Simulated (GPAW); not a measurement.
Runs of GPAW 26.7.0 on Te. The structure is trigonal, space group P3_121 (No. 152). The conventional cell has a = 4.454 Å, b = 4.454 Å, c = 5.924 Å, α = 90.00°, β = 90.00°, γ = 120.00°. Te (site symmetry 2) is surrounded by 2 Te at 2.86 Å. 

```tsv
task	level	potentials or basis	cell	optimizer	fmax	max steps	convergence	band path	gap on the mesh (eV)	pressure (GPa)	relaxed volume (Å³/atom)	largest force (eV/Å)
relaxation of cell and atoms	RPBE+D4	the program's PAW data sets (release 1.2.1) made for this functional, pw	relaxed	LBFGS	0.02 eV/Å	40	density=1e-05 forces=0.0001	-	(b)	0.0	30.49	-
relaxation of cell and atoms	RPBE+D3(BJ)	the program's PAW data sets (release 1.2.1) made for this functional, pw	relaxed	BFGS	0.02 eV/Å	60	density=1e-05 forces=0.0001	-	(c)	0.0	(a)	0.02
band structure	r2SCAN	GPAW PAW data sets (gpaw-data 1.2.1), pw	as given	-	-	-	-	GMKGALHA,LM,KH	-	0.5	-	0.11
relaxation of cell and atoms	BLYP	PAW data sets generated in the run's folder for this functional, pw	relaxed	BFGS	0.05 eV/Å	60	density=1e-05 forces=0.0001	-	1.12	0.1	46.15	0.01
band structure	BLYP	PAW data sets generated in the run's folder for this functional, pw	as given	-	-	-	-	GMKGALHA,LM,KH	-	4.7	-	0.18
```

Alike in all rows: no spin polarisation; k mesh 7 × 7 × 5; cutoff (eV) 600; smearing fermi-dirac 0.05 eV.

Q: Estimate the missing entries.

A: (a) 20.17; (b) 0.48; (c) none.

Caveats: spin-orbit coupling is left out, which moves the levels of the heavy elements (some runs); the real-space grid changes only in steps as the cell moves (some runs); an odd mesh through Γ misses points on the zone boundary, where band edges often lie (some runs); the volume moved by over 15 % at a fixed basis, so the end points are rough (some runs); the volume moved by -10 % from the deposited cell, more than functionals usually miss (some runs); the volume moved by -41 % from the deposited cell, more than functionals usually miss (some runs); pairwise dispersion overbinds metals, which lowers pressure and volume (some runs).

A k mesh can miss the band edges, and the runs leave out spin-orbit coupling on Te.

Runs at the PBE level aren't shown here.

Wall time of the runs with 3 atoms in the input: BLYP band structure, 1.8 min; r2SCAN band structure, 7.1 min; RPBE+D4 cell relaxation, 11 min; BLYP cell relaxation, 18 min; RPBE+D3(BJ) cell relaxation, 21 min. They ran on one thread of Arm Neoverse V2. Each time covers all that its run computed. The hosts were shared, so the times are rough.
